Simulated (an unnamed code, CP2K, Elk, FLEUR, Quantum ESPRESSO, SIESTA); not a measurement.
# SiO2: 6 runs at one level of theory

```
CELL_PARAMETERS angstrom
4.23317 0.00000 0.00000
0.00000 4.23317 0.00000
0.00000 0.00000 2.69349
ATOMIC_POSITIONS crystal
Si 0.00000 0.00000 0.00000
Si 0.50000 0.50000 0.50000
O 0.80684 0.19316 0.50000
O 0.30684 0.30684 0.00000
O 0.19316 0.80684 0.50000
O 0.69316 0.69316 0.00000
```

The cell comes from a database or a generator and needn't be the stable form of this composition.

Alike in all runs: task band structure; functional PBEsol; k mesh 6 × 6 × 10; occupations fermi-dirac, width 0.05 eV; no spin polarisation; no spin-orbit coupling. Pressure is positive in compression and, in plane waves, holds the error of the finite cutoff. Gaps are the smaller of the mesh's and the band path's.

```tsv
program and potentials	plane-wave cutoff (eV)	notes	band gap (eV)	pressure (GPa)
CP2K, POTENTIAL_UZH Si GTH-PBE-q4, O GTH-PBE-q6; DZVP-MOLOPT-PBE-GTH basis	-	atomic basis; potentials made for PBE	4.86	-2.45
FLEUR, all-electron, FLAPW	-	-	5.00	-
Elk, all-electron APW+lo	-	-	4.97	-
SIESTA, files PseudoDojo sr-pbesol-0.4.1-standard, DZP (energy shift 0.003 Ry)	-	atomic basis	4.90	-4.30
Quantum ESPRESSO, GBRV 1.5 PBEsol	612	-	5.02	-6.39
unnamed code, all-electron LAPW, scalar-relativistic	-	-	?	?
```

Q: Estimate from the other rows what the run with the unnamed code, all-electron LAPW, scalar-relativistic gave.

A: Band gap 5.00 eV; pressure -6.65 GPa. The other rows, which needn't bracket it: band gap 4.86 to 5.02; pressure -6.39 to -2.45.

Cost: PBEsol band structure in the unnamed code, 18 s on 4 threads. The hosts were shared, and the unnamed code was a development build. The version of Quantum ESPRESSO was 7.5.
